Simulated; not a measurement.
## ZrN: what symmetry allows forces and stress to be

```
Zr N
1.0
     0.01875    2.30538    2.30954
     2.32829    0.00000    2.32829
     2.35522    2.35107   -0.02693
Zr N
1 1
Direct
  0.00093 0.98898 0.02112
  0.49907 0.51102 0.47888
```

Theory: DFT PBE, scalar-relativistic, plane waves, PAW.

Settings: cutoff 420 eV, Γ-centred mesh 14×14×14 on the computed 2-atom cell, Gaussian smearing of 0.10 eV; no spin polarisation.

This distorted cell has space group Cm, with 2 operations.

Without a calculation: in which directions can each atom feel a force?

A force must be left unchanged by every operation that keeps its atom in place, so it lies in the space that those operations leave fixed. Atoms that the group maps onto each other feel forces of one size.
```json
{"atom": "Zr1", "site symmetry": "m", "operations at the site": "2", "equivalent to atom": "1", "allowed force (Cartesian)": "in the plane normal to (0.71, 0.00, 0.71)"}
{"atom": "N2", "site symmetry": "m", "operations at the site": "2", "equivalent to atom": "2", "allowed force (Cartesian)": "in the plane normal to (0.71, 0.00, 0.71)"}
```

That leaves 4 independent force components of 6, tied by 2 conditions that the forces sum to zero, so 2 remain. A relaxation in this cell that keeps the symmetry moves the atoms in these directions alone.

And the stress tensor?

It must be invariant under the point group, which leaves 4 independent components: xx = zz. Further linear relations between components hold in this frame.

Do the computed values obey this?

Yes. Forces (eV/Å):
```
Zr1 -0.384 -0.874  0.384
N2   0.384  0.874 -0.384
```

Stress (GPa, compression positive, xx yy zz yz xz xy): -9.15 -6.45 -9.15 2.24 0.50 -2.24. The program imposes the same operations on density, forces and stress, so this confirms the analysis and is no independent test of the calculation.

Spin polarisation was left out, and a magnetic state may lie lower.

The PBE single point behind this (2 atoms in its input) took 20 s (wall time) on one thread (processor not recorded). The program was a development build.
